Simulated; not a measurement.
Level of theory: DFT PBE, scalar-relativistic, plane waves, PAW. All cells share a 420 eV cutoff and Γ-centred k meshes spaced about 0.3 Å⁻¹ or finer (0.25 for metals, 2π included). No spin polarisation. Cell and atoms relax within the symmetry of the start, first on a coarse mesh.

One candidate of a structure search for LaZn5 was a random cell (P-6m2), with a guessed size:

Space group P-6m2 (No. 187). a = 4.391 Å, b = 4.391 Å, c = 7.617 Å, α = 90.00°, β = 90.00°, γ = 120.00°
| atom | site | symmetry | x | y | z |
| --- | --- | --- | --- | --- | --- |
| La | 1b | -6m2 | 0.0000 | 0.0000 | 0.5000 |
| Zn | 2i | 3m. | 0.6667 | 0.3333 | 0.8087 |
| Zn | 3j | mm2 | 0.1624 | 0.8376 | 0.0000 |

Task: Where does the relaxation end?

Result: It goes from P-6m2 at 21.2 Å³/atom to P-6m2 at 20.8 Å³/atom. Conventional cell: a = 4.966 Å, c = 5.857 Å. La is surrounded by 12 Zn at 3.25–3.27 Å; Zn on a site of symmetry 3m is surrounded by 7 Zn at 2.81–2.85 Å, 1 Zn at 3.05 Å and 3 La at 3.25 Å; around Zn on a site of symmetry mm2 lie 4 Zn at 2.45–2.51 Å, 4 Zn at 2.85 Å and 2 La at 3.27 Å.

```
La Zn
1.0
     4.96625    0.00000    0.00000
    -2.48312    4.30090    0.00000
     0.00000    0.00000    5.85665
La Zn
1 5
Direct
  0.00000 0.00000 0.50000
  0.66667 0.33333 0.76047
  0.66667 0.33333 0.23953
  0.16862 0.83138 0.00000
  0.16862 0.33725 0.00000
  0.66275 0.83138 0.00000
```

Task: How far does this end lie above the lowest LaZn5 cell of the search, and what is that cell?

Result: It lies 206 meV/atom above the lowest cell, into which a measured cell (COD) also relaxes. That cell is of the CaCu5 type. Space group P6/mmm (No. 191), hexagonal, a = 5.474 Å, c = 4.265 Å. La has 6 Zn at 3.16 Å, 12 Zn at 3.47 Å and 2 La at 4.26 Å; Zn on a site of symmetry mmm has 8 Zn at 2.65–2.74 Å and 4 La at 3.47 Å; Zn on a site of symmetry -6m2 is surrounded by 6 Zn at 2.65 Å, 3 La at 3.16 Å and 3 Zn at 3.16 Å. Counting all near atoms (those within 1.25 times the shortest distance at each site; a plus sign parts nearer from farther groups; a slash parts the counts of unlike sites), the guess's end has La 12, Zn 4+4/11 and the lowest cell has La 18, Zn 8/6+6. The lowest cell has 18.4 Å³/atom and no gap on its mesh; the guess's end has none either.

The guess's end is held by its symmetry and can be a saddle point. Forms with larger cells weren't tried and may lie lower. Some candidate types were left out of the draw beforehand, so a known form may be missing.

Time and hardware: 5 of the runs behind this (PBE cell relaxation; inputs of 6 atoms) needed 13 to 25 s of wall time each (median 15 s), on one thread of AMD EPYC 9R45 (Zen 5). Launch command: `dft run input.yaml --threads 1 --pin off --max-ram 2560MiB --backend cpu --events-out ev --progress --plain --runs-dir out`. The hosts were shared with other jobs. The program was a development build.
